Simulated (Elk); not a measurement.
# SnAs: holes in the core, part 3 of 3

How much does it cost to lift a core electron of SnAs to the lowest free state? Whole and fractional holes are run in a cell of 2 atoms. Runs with the next element on that site test the Z+1 picture of a screened hole. The runs shown use Elk. Its runs: the reference run (Elk); hole of 1 electron in 3d5/2 of atom 1 (Sn) (Elk); hole of 0.5 electron in 3d5/2 of atom 1 (Sn) (Elk); hole of 1 electron in 3d3/2 of atom 1 (Sn) (Elk); atom 1 (Sn) replaced by Sb (Elk).

Elk 11.2.3 with local patches; atomic units in Elk's input and logs; a database cell (COD). The steps go on from the part before.

## (5) Hole of 1 electron in 3d3/2 of atom 1 (Sn), Elk

The COD entry's cell or inner coordinates are ideal or old and differ from later refinements, so a difference from it is no clean test against experiment.

Input file elk.in:

```
tasks
  0
  10

xctype
  3

rgkmax
  7.0

gmaxvr
  12.0

lmaxapw
  8

lmaxo
  6

lmaxi
  3

nrmtscf
  1.5

nempty
  10

epspot
  1e-06

epsengy
  1e-05

maxscl
  120

lradstp
  4

swidth
  0.003

sppath
  './'

avec
  0.00000000000 5.36776705700 5.36776705700
  5.36776705700 0.00000000000 5.36776705700
  5.36776705700 5.36776705700 0.00000000000

atoms
  2
  'Sn_h1.in'
  1
  0.000000000000 0.000000000000 0.000000000000   0.000 0.000 0.000
  'As.in'
  1
  0.500000000000 0.500000000000 0.500000000000   0.000 0.000 0.000

ngridk
  8 8 8

wplot
  150 100 1
  -0.45 0.75
```

Input file Sn_h1.in:

```
 'Sn_h1'    : spsymb
 'tin'                                      : spname
  -50.0000    : spzn
   216395.0922                              : spmass
  0.282843E-06    2.6500    49.2770    600    : rminsp, rmt, rmaxsp, nrmt
  17                                        : nstsp
   1   0   1   2.00000  T    : nsp, lsp, ksp, occsp, spcore
   2   0   1   2.00000  T
   2   1   1   2.00000  T
   2   1   2   4.00000  T
   3   0   1   2.00000  T
   3   1   1   2.00000  T
   3   1   2   4.00000  T
   3   2   2   3.00000  T
   3   2   3   6.00000  T
   4   0   1   2.00000  T
   4   1   1   2.00000  F
   4   1   2   4.00000  F
   4   2   2   4.00000  F
   4   2   3   6.00000  F
   5   0   1   2.00000  F
   5   1   1   1.00000  F
   5   1   2   2.00000  F
   1                                        : apword
    0.1500   0  F                           : apwe0, apwdm, apwve
   0                                        : nlx
   5                                        : nlorb
   0   2                                    : lorbl, lorbord
    0.1500   0  F                           : lorbe0, lorbdm, lorbve
    0.1500   1  F
   1   2                                    : lorbl, lorbord
    0.1500   0  F                           : lorbe0, lorbdm, lorbve
    0.1500   1  F
   2   2                                    : lorbl, lorbord
    0.1500   0  F                           : lorbe0, lorbdm, lorbve
    0.1500   1  F
   1   2                                    : lorbl, lorbord
    0.1500   0  F                           : lorbe0, lorbdm, lorbve
   -3.1993   0  T
   2   2                                    : lorbl, lorbord
    0.1500   0  F                           : lorbe0, lorbdm, lorbve
   -0.9327   0  T
```

Input file As.in:

```
 'As'                                       : spsymb
 'arsenic'                                  : spname
  -33.0000                                  : spzn
   136573.7220                              : spmass
  0.348155E-06    2.4400    44.7786    500    : rminsp, rmt, rmaxsp, nrmt
  12                                        : nstsp
   1   0   1   2.00000  T                   : nsp, lsp, ksp, occsp, spcore
   2   0   1   2.00000  T
   2   1   1   2.00000  T
   2   1   2   4.00000  T
   3   0   1   2.00000  T
   3   1   1   2.00000  T
   3   1   2   4.00000  T
   3   2   2   4.00000  F
   3   2   3   6.00000  F
   4   0   1   2.00000  F
   4   1   1   1.00000  F
   4   1   2   2.00000  F
   1                                        : apword
    0.1500   0  F                           : apwe0, apwdm, apwve
   0                                        : nlx
   5                                        : nlorb
   0   2                                    : lorbl, lorbord
    0.1500   0  F                           : lorbe0, lorbdm, lorbve
    0.1500   1  F
   1   2                                    : lorbl, lorbord
    0.1500   0  F                           : lorbe0, lorbdm, lorbve
    0.1500   1  F
   2   2                                    : lorbl, lorbord
    0.1500   0  F                           : lorbe0, lorbdm, lorbve
    0.1500   1  F
   2   2                                    : lorbl, lorbord
    0.1500   0  F                           : lorbe0, lorbdm, lorbve
   -1.4917   0  T
   0   2                                    : lorbl, lorbord
    0.1500   0  F                           : lorbe0, lorbdm, lorbve
   -0.5401   0  T
```

Run with:

```
OMP_NUM_THREADS=1 elk
```

On the terminal:

```text
┌─────────────────────────────────┐
│ Elk code version 11.2.3 started │
└─────────────────────────────────┘

┌──────────────────┐
│ Current task : 0 │
└──────────────────┘

[...]

┌───────────────────┐
│ Current task : 10 │
└───────────────────┘

Info(writedos):
 Total density of states written to TDOS.OUT

 Partial density of states written to PDOS_Sss_Aaaaa.OUT
 for all species and atoms

 Spin-quantisation axis :    0.000000000       0.000000000       1.000000000

 Eigenvalues of a random matrix symmetrised with the site
 symmetries in the Yₗₘ basis written to ELMIREP.OUT for all
 species and atoms. Degenerate eigenvalues correspond to
 irreducible representations of each site symmetry group

 Interstitial density of states written to IDOS.OUT

 Fermi energy is at zero in plots

 DOS units are states/Hartree/unit cell

┌──────────────────┐
│ Elk code stopped │
└──────────────────┘
```

INFO.OUT:

```text
┌─────────────────────────┐
│ Elk code version 11.2.3 │
└─────────────────────────┘

All units are atomic (Hartree, Bohr, etc.)

┌─────────────────────────────────────────────────┐
│ Ground-state run starting from atomic densities │
└─────────────────────────────────────────────────┘

Lattice vectors :
   0.000000000       5.367767057       5.367767057
   5.367767057       0.000000000       5.367767057
   5.367767057       5.367767057       0.000000000

Reciprocal lattice vectors :
 -0.5852699307      0.5852699307      0.5852699307
  0.5852699307     -0.5852699307      0.5852699307
  0.5852699307      0.5852699307     -0.5852699307

Unit cell volume      :    309.3221197
Brillouin zone volume :   0.8019155361

Muffin-tin inner radius fraction :   0.1000000000E-01

Nuclei treated as point charges

Species : 1 (Sn_h1)
 parameters loaded from : Sn_h1.in
 name : tin
 nuclear charge    :   -50.00000000
 electronic charge :    50.00000000
 atomic mass :    216395.0922
 muffin-tin radius :    2.650000000
 number of radial points in muffin-tin :    897
 inner part over the whole radius :   0.9765254920E-02
 number on inner part of muffin-tin    :    645
 approximate nuclear radius :   0.8828114845E-04
 number of mesh points to nuclear radius :    336
 atomic positions (lattice), magnetic fields (Cartesian) :
  1 :   0.00000000  0.00000000  0.00000000    0.00000000  0.00000000  0.00000000

Species : 2 (As)
 parameters loaded from : As.in
 name : arsenic
 nuclear charge    :   -33.00000000
 electronic charge :    33.00000000
 atomic mass :    136573.7220
 muffin-tin radius :    2.440000000
 number of radial points in muffin-tin :    749
 inner part over the whole radius :   0.9382981839E-02
 number on inner part of muffin-tin    :    533
 approximate nuclear radius :   0.7712558785E-04
 number of mesh points to nuclear radius :    270
 atomic positions (lattice), magnetic fields (Cartesian) :
  1 :   0.50000000  0.50000000  0.50000000    0.00000000  0.00000000  0.00000000

Total number of atoms per unit cell :    2
Total muffin-tin volume :    138.8014654
 ratio of muffin-tin to unit cell volume :   0.4487279008

Spin treatment :
 spin-unpolarised

Number of Bravais lattice symmetries :   48
Number of crystal symmetries         :   48
Crystal has inversion symmetry
Real symmetric eigensolver will be used

k-point grid :      8     8     8
k-point offset :    0.000000000       0.000000000       0.000000000
k-point set is reduced with full crystal symmetry group
Total number of k-points :       29

Muffin-tin radius times maximum |G+k| :    7.000000000
 using average radius
Maximum |G+k| for APW functions       :    2.750491159
Maximum (1/2)|G+k|²                   :    3.782600808
Maximum |G| for potential and density :    12.00000000
Constant for pseudocharge density :    8
 order of it for each species :   15  15
 order of it for pair densities of each species (exact exchange by exxq0 0: 15) :   11   9
Radial integration step length :    4

G-vector grid sizes :     30    30    30
Number of G-vectors :     9185

Maximum angular momentum used for
 APW functions            :    8
 outer part of muffin-tin :    6
 inner part of muffin-tin :    3

Total nuclear charge    :   -83.00000000
Total core charge       :    47.00000000
Total valence charge    :    36.00000000
Total excess charge     :    0.000000000
Total electronic charge :    83.00000000

Effective Wigner radius, rₛ :   0.9617925867

Number of empty states         :     20
Total number of valence states :     39
Total number of core states    :     48

Third-order local-orbitals added for an l without core states : T
Total number of local-orbitals :     37

Exchange-correlation functional :      3     0     0
 Perdew-Wang/Ceperley-Alder, Phys. Rev. B 45, 13244 (1992)
 gradient requirement :    0
 local density approximation (LDA)

Smearing type :    3
 Fermi-Dirac
Smearing width :   0.3000000000E-02
Effective electronic temperature (K) :    947.3250744

Mixing type :    3
 Broyden mixing, J. Phys. A: Math. Gen. 17, L317 (1984)

Kohn-Sham potential initialised from atomic data

┌──────────────────────────────┐
│ Self-consistent loop started │
└──────────────────────────────┘

[... loops 1 to 16 left out ...]

┌──────────────────┐
│ Loop number : 17 │
└──────────────────┘

Energies :
 Fermi                       :     0.27740557112040
 sum of occupied eigenvalues :     -5052.7496640319
 electron kinetic            :      8787.7849701631
 core electron kinetic       :      8342.7329536207
 Coulomb                     :     -16962.547946717
 Coulomb potential           :     -13523.660059430
 nuclear-nuclear             :     -933.87009384551
 electron-nuclear            :     -18553.208580544
 Hartree                     :      2524.5307276733
 Madelung                    :     -10200.717917002
 xc potential                :     -316.87457476536
 exchange                    :     -231.30164552661
 correlation                 :     -7.7390036849404
 electron entropic           :    -0.66564157171635E-03
 total energy                :     -8413.8042914066

Density of states at Fermi energy :    22.49998622
 (states/Hartree/unit cell)

Estimated indirect band gap :   0.9218338233E-02
 from k-point 5 to k-point 29
Estimated direct band gap   :   0.1185812362E-01
 at k-point 24

Charges :
 core                        :    47.00000000
 valence                     :    36.00000000
 interstitial                :    3.316363333
 muffin-tins (core leakage)
  species : 1 (Sn_h1)
   atom 1                    :    48.09199051     (  0.3025572188E-04)
  species : 2 (As)
   atom 1                    :    31.59164616     (  0.1140051708E-03)
 total in muffin-tins        :    79.68363667
 total calculated charge     :    82.99986131
 total charge                :    83.00000000
 error                       :   0.1386854299E-03

┌──────────────────────────────┐
│ Self-consistent loop stopped │
└──────────────────────────────┘

Warning : core states of species 2 leak from the muffin-tin :   0.1140051708E-03

Wrote STATE.OUT
```

EVALCORE.OUT:

```text
Species :    1 (Sn_h1), atom :    1
 n =  1, l =  0, k =  1 :   -1065.510706
 n =  2, l =  0, k =  1 :   -161.8960620
 n =  2, l =  1, k =  1 :   -151.3975249
 n =  2, l =  1, k =  2 :   -142.9315103
 n =  3, l =  0, k =  1 :   -31.70439296
 n =  3, l =  1, k =  1 :   -27.45624057
 n =  3, l =  1, k =  2 :   -25.88089384
 n =  3, l =  2, k =  2 :   -18.39569018
 n =  3, l =  2, k =  3 :   -18.06719893
 n =  4, l =  0, k =  1 :   -4.881681913

Species :    2 (As), atom :    1
 n =  1, l =  0, k =  1 :   -429.3258839
 n =  2, l =  0, k =  1 :   -54.06345817
 n =  2, l =  1, k =  1 :   -48.30403847
 n =  2, l =  1, k =  2 :   -46.96311587
 n =  3, l =  0, k =  1 :   -6.499922882
 n =  3, l =  1, k =  1 :   -4.564728795
 n =  3, l =  1, k =  2 :   -4.379726455
```

Wall time 41 s (1 thread of Intel Xeon Platinum 8175M at 2.50GHz (Skylake/Cascade Lake), shared host); peak memory 0.06 GiB.

In short: no gap.

States per cell, counted by energy window (eV from the Fermi level, on a grid of 0.22 eV):

| from | to | total | between spheres | As p | Sn p | Sn s |
| --- | --- | --- | --- | --- | --- | --- |
| -10 | -9 | 0.80 | 0.20 | 0.06 | 0.01 | 0.43 |
| -9 | -8 | 0.72 | 0.16 | 0.05 | 0.02 | 0.34 |
| -8 | -7 | 0.29 | 0.06 | 0.02 | 0.01 | 0.11 |
| -7 | -6 | 0.22 | 0.07 | 0.04 | 0.03 | 0.04 |
| -6 | -5 | 0.66 | 0.29 | 0.17 | 0.15 | 0.03 |
| -5 | -4 | 0.89 | 0.37 | 0.25 | 0.22 | 0.01 |
| -4 | -3 | 1.35 | 0.52 | 0.42 | 0.32 | 0.02 |
| -3 | -2 | 1.33 | 0.47 | 0.46 | 0.29 | 0.04 |
| -2 | -1 | 1.02 | 0.35 | 0.31 | 0.22 | 0.06 |
| -1 | 0 | 0.67 | 0.22 | 0.15 | 0.18 | 0.05 |
| 0 | 1 | 0.50 | 0.17 | 0.08 | 0.19 | 0.01 |
| 1 | 2 | 1.27 | 0.41 | 0.28 | 0.39 | 0.04 |
| 2 | 3 | 1.30 | 0.50 | 0.29 | 0.28 | 0.05 |
| 3 | 4 | 1.10 | 0.42 | 0.29 | 0.23 | 0.04 |
| 4 | 5 | 1.37 | 0.58 | 0.32 | 0.26 | 0.03 |

## (6) Atom 1 (Sn) replaced by Sb, Elk

elk.in: that of step 5 with these lines changed.

```diff
@@ -53,3 +53,3 @@
   2
-  'Sn_h1.in'
+  'Sb.in'
   1
```

Elk's species files are used as shipped, but for the radius rmt:

```
Sb.in: 0.280056E-06    2.6500    44.3358    600    : rminsp, rmt, rmaxsp, nrmt
As.in: 0.348155E-06    2.4400    44.7786    500    : rminsp, rmt, rmaxsp, nrmt
```

Run with:

```
OMP_NUM_THREADS=1 elk
```

stdout:

```text
┌─────────────────────────────────┐
│ Elk code version 11.2.3 started │
└─────────────────────────────────┘

┌──────────────────┐
│ Current task : 0 │
└──────────────────┘

[...]

[...]

┌───────────────────┐
│ Current task : 10 │
└───────────────────┘

Info(writedos):
 Total density of states written to TDOS.OUT

 Partial density of states written to PDOS_Sss_Aaaaa.OUT
 for all species and atoms

 Spin-quantisation axis :    0.000000000       0.000000000       1.000000000

 Eigenvalues of a random matrix symmetrised with the site
 symmetries in the Yₗₘ basis written to ELMIREP.OUT for all
 species and atoms. Degenerate eigenvalues correspond to
 irreducible representations of each site symmetry group

 Interstitial density of states written to IDOS.OUT

 Fermi energy is at zero in plots

 DOS units are states/Hartree/unit cell

┌──────────────────┐
│ Elk code stopped │
└──────────────────┘
```

INFO.OUT:

```text
┌─────────────────────────┐
│ Elk code version 11.2.3 │
└─────────────────────────┘

All units are atomic (Hartree, Bohr, etc.)

┌─────────────────────────────────────────────────┐
│ Ground-state run starting from atomic densities │
└─────────────────────────────────────────────────┘

Lattice vectors :
   0.000000000       5.367767057       5.367767057
   5.367767057       0.000000000       5.367767057
   5.367767057       5.367767057       0.000000000

Reciprocal lattice vectors :
 -0.5852699307      0.5852699307      0.5852699307
  0.5852699307     -0.5852699307      0.5852699307
  0.5852699307      0.5852699307     -0.5852699307

Unit cell volume      :    309.3221197
Brillouin zone volume :   0.8019155361

Muffin-tin inner radius fraction :   0.1000000000E-01

Nuclei treated as point charges

Species : 1 (Sb)
 parameters loaded from : Sb.in
 name : antimony
 nuclear charge    :   -51.00000000
 electronic charge :    51.00000000
 atomic mass :    221954.9021
 muffin-tin radius :    2.650000000
 number of radial points in muffin-tin :    897
 inner part over the whole radius :   0.9738096060E-02
 number on inner part of muffin-tin    :    645
 approximate nuclear radius :   0.8886795689E-04
 number of mesh points to nuclear radius :    336
 atomic positions (lattice), magnetic fields (Cartesian) :
  1 :   0.00000000  0.00000000  0.00000000    0.00000000  0.00000000  0.00000000

Species : 2 (As)
 parameters loaded from : As.in
 name : arsenic
 nuclear charge    :   -33.00000000
 electronic charge :    33.00000000
 atomic mass :    136573.7220
 muffin-tin radius :    2.440000000
 number of radial points in muffin-tin :    749
 inner part over the whole radius :   0.9382981839E-02
 number on inner part of muffin-tin    :    533
 approximate nuclear radius :   0.7712558785E-04
 number of mesh points to nuclear radius :    270
 atomic positions (lattice), magnetic fields (Cartesian) :
  1 :   0.50000000  0.50000000  0.50000000    0.00000000  0.00000000  0.00000000

Total number of atoms per unit cell :    2
Total muffin-tin volume :    138.8014654
 ratio of muffin-tin to unit cell volume :   0.4487279008

Spin treatment :
 spin-unpolarised

Number of Bravais lattice symmetries :   48
Number of crystal symmetries         :   48
Crystal has inversion symmetry
Real symmetric eigensolver will be used

k-point grid :      8     8     8
k-point offset :    0.000000000       0.000000000       0.000000000
k-point set is reduced with full crystal symmetry group
Total number of k-points :       29

Muffin-tin radius times maximum |G+k| :    7.000000000
 using average radius
Maximum |G+k| for APW functions       :    2.750491159
Maximum (1/2)|G+k|²                   :    3.782600808
Maximum |G| for potential and density :    12.00000000
Constant for pseudocharge density :    8
 order of it for each species :   15  15
 order of it for pair densities of each species (exact exchange by exxq0 0: 15) :   11   9
Radial integration step length :    4

G-vector grid sizes :     30    30    30
Number of G-vectors :     9185

Maximum angular momentum used for
 APW functions            :    8
 outer part of muffin-tin :    6
 inner part of muffin-tin :    3

Total nuclear charge    :   -84.00000000
Total core charge       :    54.00000000
Total valence charge    :    30.00000000
Total excess charge     :    0.000000000
Total electronic charge :    84.00000000

Effective Wigner radius, rₛ :   0.9579607031

Number of empty states         :     20
Total number of valence states :     36
Total number of core states    :     54

Third-order local-orbitals added for an l without core states : T
Total number of local-orbitals :     35

Exchange-correlation functional :      3     0     0
 Perdew-Wang/Ceperley-Alder, Phys. Rev. B 45, 13244 (1992)
 gradient requirement :    0
 local density approximation (LDA)

Smearing type :    3
 Fermi-Dirac
Smearing width :   0.3000000000E-02
Effective electronic temperature (K) :    947.3250744

Mixing type :    3
 Broyden mixing, J. Phys. A: Math. Gen. 17, L317 (1984)

Kohn-Sham potential initialised from atomic data

┌──────────────────────────────┐
│ Self-consistent loop started │
└──────────────────────────────┘

[... loops 1 to 15 left out ...]

┌──────────────────┐
│ Loop number : 16 │
└──────────────────┘

Energies :
 Fermi                       :     0.27151654842520
 sum of occupied eigenvalues :     -5222.6644355514
 electron kinetic            :      9142.0556204515
 core electron kinetic       :      8811.5454655156
 Coulomb                     :     -17632.252731527
 Coulomb potential           :     -14038.541728452
 nuclear-nuclear             :     -958.78703949088
 electron-nuclear            :     -19328.061344056
 Hartree                     :      2654.5956520196
 Madelung                    :     -10612.981867301
 xc potential                :     -326.17832755124
 exchange                    :     -238.17167962439
 correlation                 :     -7.8727139809578
 electron entropic           :    -0.66381523672519E-03
 total energy                :     -8736.2421684963

Density of states at Fermi energy :    22.50855203
 (states/Hartree/unit cell)

Estimated indirect band gap :   0.8210673984E-02
 from k-point 5 to k-point 29
Estimated direct band gap   :   0.1143557024E-01
 at k-point 24

Charges :
 core                        :    54.00000000
 valence                     :    30.00000000
 interstitial                :    3.281813167
 muffin-tins (core leakage)
  species : 1 (Sb)
   atom 1                    :    49.13955977     (  0.6185802642E-03)
  species : 2 (As)
   atom 1                    :    31.57862707     (  0.1138445076E-03)
 total in muffin-tins        :    80.71818683
 total calculated charge     :    83.99927624
 total charge                :    84.00000000
 error                       :   0.7237587196E-03

┌──────────────────────────────┐
│ Self-consistent loop stopped │
└──────────────────────────────┘

Warning : core states of species 1 leak from the muffin-tin :   0.6185802642E-03

Warning : core states of species 2 leak from the muffin-tin :   0.1138445076E-03

Wrote STATE.OUT
```

EVALCORE.OUT:

```text
Species :    1 (Sb), atom :    1
 n =  1, l =  0, k =  1 :   -1111.247431
 n =  2, l =  0, k =  1 :   -168.7183124
 n =  2, l =  1, k =  1 :   -157.8993185
 n =  2, l =  1, k =  2 :   -148.6580997
 n =  3, l =  0, k =  1 :   -32.71275442
 n =  3, l =  1, k =  1 :   -28.28352333
 n =  3, l =  1, k =  2 :   -26.57874603
 n =  3, l =  2, k =  2 :   -18.72751377
 n =  3, l =  2, k =  3 :   -18.37280106
 n =  4, l =  0, k =  1 :   -5.021215742
 n =  4, l =  1, k =  1 :   -3.520974965
 n =  4, l =  1, k =  2 :   -3.202255054

Species :    2 (As), atom :    1
 n =  1, l =  0, k =  1 :   -429.3313334
 n =  2, l =  0, k =  1 :   -54.06880517
 n =  2, l =  1, k =  1 :   -48.30940072
 n =  2, l =  1, k =  2 :   -46.96847623
 n =  3, l =  0, k =  1 :   -6.505198211
 n =  3, l =  1, k =  1 :   -4.570000664
 n =  3, l =  1, k =  2 :   -4.384995966
```

Wall time 36 s (1 thread of Intel Xeon Platinum 8175M at 2.50GHz (Skylake/Cascade Lake), shared host); peak memory 0.06 GiB.

Result: no gap.

## (7) All runs together

Levels count down from each run's Fermi level.

| atom | shell | hole (e) | level, ground state (eV) | level, with hole (eV) | total energy over the ground state (eV) |
| --- | --- | --- | --- | --- | --- |
| Sn1 | 3d5/2 | 1 | 465.24 | 498.94 | 481.83 |
| Sn1 | 3d5/2 | 0.5 | 465.24 | 481.96 | 236.70 |
| Sn1 | 3d3/2 | 1 | 473.93 | 508.12 | 490.76 |

## (8) Outcome

This closing draws on all 3 parts.

| quantity | value |
| --- | --- |
| Sn1 3d5/2, whole hole (ΔSCF) | 481.83 eV |
| Sn1 3d5/2, level at half a hole | 481.96 eV |
| Sn1 3d3/2, whole hole (ΔSCF) | 490.76 eV |
| charge in the sphere: hole site plus one electron, and Sb on that site | 49.09 and 49.14 e |

What this shows: The whole hole in Sn1 3d5/2 costs 481.8 eV, 16.6 eV more than the ground-state eigenvalue: Kohn-Sham core levels lie too high. The level at half a hole, 482.0 eV, comes within 0.1 eV of it, as the transition-state rule says. Adding the missing core electron back, the site with the hole holds 49.09 e in its sphere against 49.14 e for Sb there: to the valence electrons a hole looks like the next element. The hole repeats with the cell, 4.0 Å apart at the least, so its images interact; absolute binding energies also hang on the functional by some eV.
